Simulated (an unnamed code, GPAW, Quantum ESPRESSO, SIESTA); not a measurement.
## SrC2: 4 runs at one level of theory

```xyz
3
Lattice="-2.0572 2.0572 3.3830 2.0572 -2.0572 3.3830 2.0572 2.0572 -3.3830" Properties=species:S:1:pos:R:3 pbc="T T T"
Sr    0.0000    0.0000    0.0000
C     0.0000    0.0000    3.9784
C     0.0000    0.0000    2.7876
```

Alike in all runs: task band structure; functional PBEsol; k mesh 9 × 9 × 9; occupations fermi-dirac, width 0.05 eV; no spin polarisation; no spin-orbit coupling. Pressure is positive in compression and, in plane waves, holds the error of the finite cutoff. Gaps are the smaller of the mesh's and the band path's.

```
                                                                                                           program and potentials  plane-wave cutoff (eV)         notes  band gap (eV)  pressure (GPa)  largest force (eV/Å)
                                                                                GPAW, PAW data sets generated for this functional                     800             -           1.82            5.18                 6.717
                                                                                  unnamed, all-electron LAPW, scalar-relativistic                       -             -           1.81            4.99                 6.593
                                                                                                Quantum ESPRESSO, GBRV 1.5 PBEsol                     612             -           1.80            5.53                 7.139
SIESTA, files PseudoDojo sr-pbesol-0.4.1-standard, DZP (energy shift 0.003 Ry; two zetas on semicore shells; d shell added on Sr)                       -  atomic basis           1.81            9.51                10.784
```

Force on atom 2 (C), eV/Å:

```json
{"program and potentials": "GPAW, PAW data sets generated for this functional", "x": "0.000", "y": "0.000", "z": "6.717"}
{"program and potentials": "unnamed code, all-electron LAPW, scalar-relativistic", "x": "0.000", "y": "0.000", "z": "6.593"}
{"program and potentials": "Quantum ESPRESSO, GBRV 1.5 PBEsol", "x": "0.000", "y": "0.000", "z": "7.139"}
{"program and potentials": "SIESTA, files PseudoDojo sr-pbesol-0.4.1-standard, DZP (energy shift 0.003 Ry; two zetas on semicore shells; d shell added on Sr)", "x": "0.000", "y": "0.000", "z": "10.784"}
```

The band gap spans 1.80 (Quantum ESPRESSO, GBRV 1.5 PBEsol) to 1.82 eV (GPAW, PAW data sets generated for this functional), with all-electron results at 1.81. The pressure spans 4.99 (unnamed code, all-electron LAPW, scalar-relativistic) to 9.51 GPa (SIESTA, files PseudoDojo sr-pbesol-0.4.1-standard, DZP (energy shift 0.003 Ry; two zetas on semicore shells; d shell added on Sr)), with all-electron results at 4.99. The atoms of the given cell lie far from their minimum at this level. The paths' points differ, which is worth about 0.01 eV. Rows in atomic bases carry the error of their basis and grid, which can be large.

Differences between rows come from potentials, basis sets and numerical settings, since the functional is the same but for its coding. Runs on potential files found faulty are left out.

Wall times with 3 atoms in the input: PBEsol band structure in the unnamed code, 62 s on 2 threads. The hosts were shared, and the unnamed code was a development build. Quantum ESPRESSO was version 7.5.
